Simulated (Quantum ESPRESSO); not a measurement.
# CuCl2 (P4/mmm) in Quantum ESPRESSO: single point with PBE

Aim: the single point of CuCl2 with PBE.

Program: Quantum ESPRESSO 7.5. These are calculated values, not measurements. Logs are shortened: lines on timing, memory, paths and dates and some standing lists are left out, and cuts for length are marked.

## Step 1: The crystal as given

It takes space group P4/mmm (No. 123, tetragonal). Conventional cell: a = 4.521 Å, b = 4.521 Å, c = 4.318 Å, α = 90.00°, β = 90.00°, γ = 90.00°. Cu (site symmetry 4/mmm) has 4 Cl at 2.26 Å as nearest neighbours. Cl (site symmetry mmm) is surrounded by 2 Cu at 2.26 Å.

Measurements of this composition are mostly on another form, of space group No. 12.

## Step 2: Single point, PBE

The input, run.py:

```python
import numpy as np
from ase.calculators.espresso import Espresso, EspressoProfile
from ase.io import read

atoms = read('CuCl2.cif')

input_data = {
    'control': {'calculation': 'scf', 'prefix': 'pwscf', 'outdir': './tmp', 'tprnfor': True, 'tstress': True, 'disk_io': 'nowf'},
    'system': {'ecutwfc': 55.0, 'ecutrho': 440.0, 'nbnd': 19, 'occupations': 'smearing', 'smearing': 'fd', 'degauss': 0.00367493},
    'electrons': {'conv_thr': 6e-10, 'electron_maxstep': 120, 'mixing_beta': 0.5},
}
pseudopotentials = {'Cu': 'Cu.paw.z_11.ld1.psl.v1.0.0-low.upf', 'Cl': 'cl_pbe_v1.4.uspp.F.UPF'}
profile = EspressoProfile(command='pw.x', pseudo_dir='pseudo')
dft = Espresso(profile=profile, input_data=input_data, pseudopotentials=pseudopotentials, kpts=(6, 6, 6), koffset=(0, 0, 0))
atoms.calc = dft

print(f'energy {atoms.get_potential_energy():.8f} eV')
print('forces (eV/A)')
print(np.round(atoms.get_forces(), 6))
print('stress (eV/A^3, Voigt)')
print(np.round(atoms.get_stress(), 8))
print(f'Fermi level {dft.get_fermi_level():.4f} eV')
```

The input, CuCl2.cif:

```cif
data_CuCl2
_cell_length_a 4.52064800
_cell_length_b 4.52064800
_cell_length_c 4.31771200
_cell_angle_alpha 90.00000000
_cell_angle_beta 90.00000000
_cell_angle_gamma 90.00000000
_space_group_name_H-M_alt 'P1'
_space_group_name_Hall 'P 1'
_space_group_IT_number 1
loop_
_space_group_symop_operation_xyz
'x,y,z'
loop_
_atom_site_label
_atom_site_type_symbol
_atom_site_symmetry_multiplicity
_atom_site_Wyckoff_symbol
_atom_site_fract_x
_atom_site_fract_y
_atom_site_fract_z
_atom_site_occupancy
Cu1 Cu 1 a 0.0000000000 0.0000000000 0.0000000000 1
Cl1 Cl 1 a 0.0000000000 0.5000000000 0.0000000000 1
Cl2 Cl 1 a 0.5000000000 0.0000000000 0.0000000000 1
```

Potentials or basis: SSSP 1.3 efficiency PBE.

Started as:

```sh
OMP_NUM_THREADS=1 python run.py
```

Standard output:

```text
energy -3806.12788967 eV
forces (eV/A)
[[0. 0. 0.]
 [0. 0. 0.]
 [0. 0. 0.]]
stress (eV/A^3, Voigt)
[-0.00167472 -0.00167472 -0.0012184  -0.         -0.         -0.        ]
Fermi level 0.5453 eV
```

espresso.pwi:

```text
&CONTROL
   calculation      = 'scf'
   tstress          = .true.
   tprnfor          = .true.
   outdir           = './tmp'
   prefix           = 'pwscf'
   disk_io          = 'nowf'
   pseudo_dir       = 'pseudo'
/
&SYSTEM
   nbnd             = 19
   ecutwfc          = 55.0
   ecutrho          = 440.0
   occupations      = 'smearing'
   degauss          = 0.00367493
   smearing         = 'fd'
   ntyp             = 2
   nat              = 3
   ibrav            = 0
/
&ELECTRONS
   electron_maxstep = 120
   conv_thr         = 6e-10
   mixing_beta      = 0.5
/
&IONS
/
&CELL
/
&FCP
/
&RISM
/
ATOMIC_SPECIES
Cu 63.546 Cu.paw.z_11.ld1.psl.v1.0.0-low.upf
Cl 35.45 cl_pbe_v1.4.uspp.F.UPF

K_POINTS automatic
6 6 6  0 0 0

CELL_PARAMETERS angstrom
4.52064800000000 0.00000000000000 0.00000000000000
0.00000000000000 4.52064800000000 0.00000000000000
0.00000000000000 0.00000000000000 4.31771200000000

ATOMIC_POSITIONS angstrom
Cu 0.0000000000 0.0000000000 0.0000000000  
Cl 0.0000000000 2.2603240000 0.0000000000  
Cl 2.2603240000 0.0000000000 0.0000000000
```

espresso.pwo:

```text
This program is part of the open-source Quantum ESPRESSO suite
     for quantum simulation of materials; please cite
         "P. Giannozzi et al., J. Phys.:Condens. Matter 21 395502 (2009);
         "P. Giannozzi et al., J. Phys.:Condens. Matter 29 465901 (2017);
         "P. Giannozzi et al., J. Chem. Phys. 152 154105 (2020);
     in publications or presentations arising from this work. More details at

Warning: card &CELL ignored
Warning: card &FCP ignored
Warning: card &RISM ignored

     file Cu.paw.z_11.ld1.psl.v1.0.0-low.upf: wavefunction(s)  4S 3D renormalized
     Message from routine setup:
     using ibrav=0 with symmetry is DISCOURAGED, use correct ibrav instead

     G-vector sticks info
     --------------------
     sticks:   dense  smooth     PW     G-vecs:    dense   smooth      PW
     Sum        2561    1281    373                92951    32831    5281

     Using Slab Decomposition

     bravais-lattice index     =            0
     lattice parameter (alat)  =       8.5428  a.u.
     unit-cell volume          =     595.4587 (a.u.)^3
     number of atoms/cell      =            3
     number of atomic types    =            2
     number of electrons       =        25.00
     number of Kohn-Sham states=           19
     kinetic-energy cutoff     =      55.0000  Ry
     charge density cutoff     =     440.0000  Ry
     scf convergence threshold =      6.0E-10
     mixing beta               =       0.5000
     number of iterations used =            8  plain     mixing
     Exchange-correlation=  SLA  PW   PBX  PBC
                           (   1   4   3   4   0   0   0)

     celldm(1)=   8.542787  celldm(2)=   0.000000  celldm(3)=   0.000000
     celldm(4)=   0.000000  celldm(5)=   0.000000  celldm(6)=   0.000000

     crystal axes: (cart. coord. in units of alat)
               a(1) = (   1.000000   0.000000   0.000000 )
               a(2) = (   0.000000   1.000000   0.000000 )
               a(3) = (   0.000000   0.000000   0.955109 )

     reciprocal axes: (cart. coord. in units 2 pi/alat)
               b(1) = (  1.000000  0.000000  0.000000 )
               b(2) = (  0.000000  1.000000  0.000000 )
               b(3) = (  0.000000  0.000000  1.047001 )

     PseudoPot. # 1 for Cu read from file:
     Cu.paw.z_11.ld1.psl.v1.0.0-low.upf
     Pseudo is Projector augmented-wave + core cor, Zval = 11.0
     Generated using &quot;atomic&quot; code by A. Dal Corso  v.6.3MaX
     Shape of augmentation charge: PSQ
     Using radial grid of 1199 points,  6 beta functions with:
                l(1) =   0
                l(2) =   0
                l(3) =   1
                l(4) =   1
                l(5) =   2
                l(6) =   2
     Q(r) pseudized with 0 coefficients

     PseudoPot. # 2 for Cl read from file:
     cl_pbe_v1.4.uspp.F.UPF
     Pseudo is Ultrasoft + core correction, Zval =  7.0
     Generated by new atomic code, or converted to UPF format
     Using radial grid of  909 points,  6 beta functions with:
                l(1) =   0
                l(2) =   0
                l(3) =   1
                l(4) =   1
                l(5) =   2
                l(6) =   2
     Q(r) pseudized with  8 coefficients,  rinner =    1.300   1.300   1.300
                                                       1.300   1.300

     atomic species   valence    mass     pseudopotential
     Cu               11.00    63.54600     Cu( 1.00)
     Cl                7.00    35.45000     Cl( 1.00)

     16 Sym. Ops., with inversion, found

   Cartesian axes

     site n.     atom                  positions (alat units)
         1        Cu     tau(   1) = (   0.0000000   0.0000000   0.0000000  )
         2        Cl     tau(   2) = (   0.0000000   0.5000000   0.0000000  )
         3        Cl     tau(   3) = (   0.5000000   0.0000000   0.0000000  )

     number of k points=    40  Fermi-Dirac smearing, width (Ry)=  0.0037
                       cart. coord. in units 2pi/alat
        k(    1) = (   0.0000000   0.0000000   0.0000000), wk =   0.0092593
        k(    2) = (   0.0000000   0.0000000   0.1745001), wk =   0.0185185
        k(    3) = (   0.0000000   0.0000000   0.3490003), wk =   0.0185185
        k(    4) = (   0.0000000   0.0000000  -0.5235004), wk =   0.0092593
        k(    5) = (   0.0000000   0.1666667   0.0000000), wk =   0.0370370
        k(    6) = (   0.0000000   0.1666667   0.1745001), wk =   0.0740741
[... 32 lines left out ...]
        k(   39) = (  -0.5000000  -0.5000000   0.3490003), wk =   0.0185185
        k(   40) = (  -0.5000000  -0.5000000  -0.5235004), wk =   0.0092593

     Dense  grid:    92951 G-vectors     FFT dimensions: (  60,  60,  60)

     Smooth grid:    32831 G-vectors     FFT dimensions: (  45,  45,  40)

     Initial potential from superposition of free atoms

     starting charge      24.9998, renormalised to      25.0000

     negative rho (up, down):  3.078E-02 0.000E+00
     Starting wfcs are   17 randomized atomic wfcs +    2 random wfcs

     Self-consistent Calculation

     iteration #  1     ecut=    55.00 Ry     beta= 0.50
     Davidson diagonalization with overlap
     ethr =  1.00E-02,  avg # of iterations =  6.3

     negative rho (up, down):  3.120E-02 0.000E+00
[... 19 lines left out ...]
     total energy              =    -279.74466896 Ry
     estimated scf accuracy    <       0.00251437 Ry

     iteration #  4     ecut=    55.00 Ry     beta= 0.50
     Davidson diagonalization with overlap
     c_bands:  1 eigenvalues not converged
     c_bands:  1 eigenvalues not converged
     ethr =  1.01E-05,  avg # of iterations =  8.5

     negative rho (up, down):  3.003E-02 0.000E+00

     total energy              =    -279.74516327 Ry
     estimated scf accuracy    <       0.00050479 Ry
[... 73 lines left out ...]
     iteration # 13     ecut=    55.00 Ry     beta= 0.50
     Davidson diagonalization with overlap
     ethr =  5.10E-12,  avg # of iterations =  1.1

     negative rho (up, down):  2.998E-02 0.000E+00

     End of self-consistent calculation

          k = 0.0000 0.0000 0.0000 (  4095 PWs)   bands (ev):

   -14.1311 -13.0052  -3.3318  -3.3318  -1.5854  -1.4811  -1.2558  -1.1307
    -1.1307  -0.9977  -0.3218  -0.1835  -0.1835   3.2328   6.8602   9.9549
    10.7973  10.9546  12.0755
[... 81 lines left out ...]
   -13.5804 -13.4157  -4.5066  -2.8544  -2.2960  -2.1317  -1.3537  -1.1465
    -1.0989  -0.9563  -0.1276   0.0256   0.0345   6.2957   7.8929   8.9560
    10.4902  11.4320  12.2549

          k = 0.0000-0.5000-0.5235 (  4112 PWs)   bands (ev):

   -13.5721 -13.4075  -4.4959  -2.8423  -2.2905  -2.1980  -1.4649  -1.1534
    -1.0811  -0.9506  -0.0856  -0.0112   0.0325   6.1749   7.7681   9.1167
    10.5475  11.2156  12.1818

          k = 0.1667 0.1667 0.0000 (  4090 PWs)   bands (ev):
[... 61 lines left out ...]
   -13.5334 -13.4078  -4.6897  -3.3656  -2.6730  -2.1216  -1.7100  -0.7916
    -0.7259  -0.6498   0.0405   0.1132   0.5578   6.0396   7.9568   8.8667
    10.2631  11.1744  11.4863

          k = 0.1667-0.5000-0.5235 (  4092 PWs)   bands (ev):

   -13.5252 -13.3997  -4.6756  -3.3583  -2.6622  -2.1872  -1.7826  -0.7310
    -0.7242  -0.7134  -0.0044   0.1202   0.5774   5.8047   7.9498   8.8474
    10.3541  11.4576  11.9352

          k = 0.3333 0.3333 0.0000 (  4120 PWs)   bands (ev):
[... 37 lines left out ...]
   -13.4352 -13.3919  -5.1934  -3.7436  -3.1366  -2.1026  -1.9948  -0.7029
    -0.4394  -0.1637   0.0535   0.4777   1.7944   5.4780   8.4275   8.6522
     9.5010  10.9591  11.3379

          k = 0.3333-0.5000-0.5235 (  4092 PWs)   bands (ev):

   -13.4273 -13.3839  -5.1748  -3.7409  -3.1225  -2.1655  -2.0588  -0.6495
    -0.4302  -0.2171   0.0095   0.4838   1.8005   5.1234   8.3936   8.5497
     9.6290  11.3026  11.9058

          k =-0.5000-0.5000 0.0000 (  4068 PWs)   bands (ev):

   -13.4072 -13.4072  -5.5209  -3.8226  -3.3578  -1.9112  -1.9112  -0.8261
    -0.4234   0.2189   0.2189   0.7041   2.3408   7.2418   8.3092   8.4531
     8.4531  10.1132  10.1133

          k =-0.5000-0.5000 0.1745 (  4112 PWs)   bands (ev):

   -13.3995 -13.3995  -5.5017  -3.8209  -3.3429  -1.9712  -1.9712  -0.7834
    -0.4153   0.1605   0.1605   0.7089   2.3436   6.2243   8.7165   8.7165
     9.2869   9.5199  10.3898

          k =-0.5000-0.5000 0.3490 (  4104 PWs)   bands (ev):

   -13.3839 -13.3839  -5.4630  -3.8174  -3.3130  -2.0931  -2.0931  -0.6892
    -0.3984   0.0601   0.0601   0.7184   2.3495   5.1872   8.5407   9.1148
     9.1148  10.1858  11.3093

          k =-0.5000-0.5000-0.5235 (  4104 PWs)   bands (ev):

   -13.3760 -13.3760  -5.4434  -3.8157  -3.2978  -2.1547  -2.1547  -0.6370
    -0.3896   0.0168   0.0168   0.7232   2.3524   4.7940   8.1957   9.2579
     9.2579  10.4866  12.1383

     the Fermi energy is     0.5453 ev

!    total energy              =    -279.74526459 Ry
     estimated scf accuracy    <          3.0E-10 Ry
     smearing contrib. (-TS)   =      -0.00205718 Ry
     internal energy E=F+TS    =    -279.74320740 Ry

     The total energy is F=E-TS. E is the sum of the following terms:
     one-electron contribution =    -115.08743640 Ry
     hartree contribution      =      74.81792940 Ry
     xc contribution           =     -63.40313861 Ry
     ewald contribution        =     -86.24599363 Ry
     one-center paw contrib.   =     -89.82456816 Ry

     convergence has been achieved in  13 iterations

     negative rho (up, down):  2.998E-02 0.000E+00

     Forces acting on atoms (cartesian axes, Ry/au):

     atom    1 type  1   force =     0.00000000    0.00000000    0.00000000
     atom    2 type  2   force =     0.00000000    0.00000000    0.00000000
     atom    3 type  2   force =     0.00000000    0.00000000    0.00000000

     Total force =     0.000000     Total SCF correction =     0.000000

     Computing stress (Cartesian axis) and pressure

     negative rho (up, down):  2.998E-02 0.000E+00
          total   stress  (Ry/bohr**3)                   (kbar)     P=        2.44
   0.00001824   0.00000000   0.00000000            2.68        0.00        0.00
   0.00000000   0.00001824   0.00000000            0.00        2.68        0.00
   0.00000000   0.00000000   0.00001327            0.00        0.00        1.95

=------------------------------------------------------------------------------=
   JOB DONE.
=------------------------------------------------------------------------------=
```

It took 71 s on 1 thread of Intel Xeon Platinum 8488C (Sapphire Rapids), shared host; peak memory 0.41 GiB.

Results:

* Free energy: -3806.1282 eV
* Pressure: 0.2 GPa
* Band gap on the k mesh: none (metal or under the smearing width)

Caveat: this functional lacks dispersion, which binds the layers, so the pressure and a relaxed spacing across them are unreliable; an odd number of electrons without spin polarisation forces a metal; a magnetic or distorted state may lie lower; the run has no spin polarisation; semilocal functionals often make such compounds metallic where correlation or magnetic order opens a gap, which also shifts bond lengths. With open d or f shells a metallic result of PBE can be an artefact of self-interaction; +U or a hybrid may open a gap.

## Step 3: The reference run

An earlier run on the cell as given: functional PBE; potentials or basis SSSP 1.3 efficiency PBE; cutoff 748 eV; density cutoff 5987 eV; k mesh 6 × 6 × 6; occupations fermi-dirac, width 0.05 eV; no spin polarisation.

- Pressure: 0.2 GPa
- Band gap on the k mesh: none (metal or under the smearing width)
